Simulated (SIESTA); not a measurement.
The system is GaHO2.

```
Ga O H
1.0
     2.96465    0.00000    0.00000
     0.00000    4.33356    0.00000
     0.00000    0.00000    4.90007
Ga O H
2 4 2
Direct
  0.00000 0.77525 0.00125
  0.50000 0.22475 0.50125
  0.50000 0.00880 0.85026
  0.00000 0.99120 0.35026
  0.50000 0.49504 0.14305
  0.00000 0.50496 0.64305
  0.00000 0.69493 0.51875
  0.50000 0.30507 0.01875
```

The cell comes from a database or a generator and needn't be the stable form of this composition.

Base run:

* Program: SIESTA 5.4.2
* Functional: LDA
* Potentials or basis: PseudoDojo 0.5 standard (PBE files)
* Basis: DZP (energy shift 0.01 Ry)
* Grid cutoff: 800 Ry
* Energy shift: 0.01 Ry
* k mesh: 9 × 6 × 6
* Occupations: fermi-dirac, width 0.05 eV
* Spin: no spin polarisation

Its results: band gap on the k mesh 3.05 eV, direct; pressure -0.9 GPa; largest force 1.004 eV/Å.

**Question.** The run is repeated on the same cell with these changes: potentials or basis from PseudoDojo 0.5 standard (PBE files) to PseudoDojo 0.4 standard (LDA files). What comes out?

**Answer.** Band gap on the k mesh 3.29 eV, direct; pressure -2.8 GPa; largest force 0.909 eV/Å.

Caveats: semicore shells carry a single zeta, which can move pressures by several GPa and volumes by a few percent; the basis of atomic orbitals isn't converged, which shifts pressures, moduli and gaps; the potentials were made for another functional, which shifts forces and pressure (some runs); an odd mesh through Γ misses points on the zone boundary, where band edges often lie (some runs).

Of two timed runs behind this (inputs of 8 atoms), the shorter needed 3.7 min of wall time and the longer 3.9 min, on one thread of Intel Xeon at 2.7 GHz. Among them: LDA band structure, 3.9 min. The hosts were shared with other jobs.
